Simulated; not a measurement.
Crystal: FeGe2.

```xyz
6
Lattice="-2.9596 2.9596 2.4514 2.9596 -2.9596 2.4514 2.9596 2.9596 -2.4514" Properties=species:S:1:pos:R:3 pbc="T T T"
Ge   -0.9168    2.0427    2.4514
Ge    2.0427    0.9168    2.4514
Ge    0.9168    2.0427    0.0000
Ge    3.8764    0.9168    0.0000
Fe    0.0000    0.0000    1.2257
Fe    0.0000    0.0000    3.6771
```

The cell is a database's computed one.

| Property | Result |
| --- | --- |
| Program | unnamed code |
| Task | relaxation of cell and atoms |
| Functional | revPBE |
| Potentials or basis | built-in PAW |
| Cutoff | 420 eV (not typed: the program's choice for these potentials) |
| k mesh | 5 × 5 × 5 |
| Occupations | fermi-dirac, width 0.05 eV |
| Spin | collinear spin, ferromagnetic start |
| Starting moments | [0.0, 0.0, 0.0, 0.0, 3.0, 3.0] μB |

At the start: volume 14.31 Å³/atom.

**Question.** How do energy, volume and symmetry change on relaxing?

**Answer.** It ends after 4 steps and the volume is 14.72 Å³/atom (+2.9 %); space group I4/mcm (No. 140, to 0.05 Å); moment 2.74 μB per cell.

The path:
```csv
step,energy change (eV),largest force (eV/Å),volume (Å³)
1,0.0000,0.1582,85.89
2,-0.0264,0.0484,87.82
3,-0.0280,0.0068,88.34
4,-0.0289,0.0069,88.34
```

Final structure:
```yaml
crystal:
  lattice:
    - [-2.98238, 2.98238, 2.48292]
    - [2.98238, -2.98238, 2.48292]
    - [2.98238, 2.98238, -2.48292]
  atoms:
    - { symbol: Ge, position: [0.84358, 0.34358, 0.18717] }
    - { symbol: Ge, position: [0.65642, 0.84358, 0.50000] }
    - { symbol: Ge, position: [0.34358, 0.15642, 0.50000] }
    - { symbol: Ge, position: [0.15642, 0.65642, 0.81283] }
    - { symbol: Fe, position: [0.25000, 0.25000, 0.00000] }
    - { symbol: Fe, position: [0.75000, 0.75000, 0.00000] }
```

Caveat: the plane-wave basis is chosen anew once the cell has moved, so the energies of steps on either side of that aren't comparable; the PAW data sets come from PBE, with cores solved anew for the run's functional, which leaves a small shift of forces and pressure.

Cost: the revPBE cell relaxation behind this (6 atoms in its input) took 39 s (wall time) on 2 threads of Arm Neoverse V1, with a peak memory of 0.51 GiB. The command was `dft run input.yaml --threads 2 --pin off --max-ram 5632MiB --backend cpu --events-out ev --progress --plain --runs-dir out`. The host was shared, so the time is rough. The program was a development build.
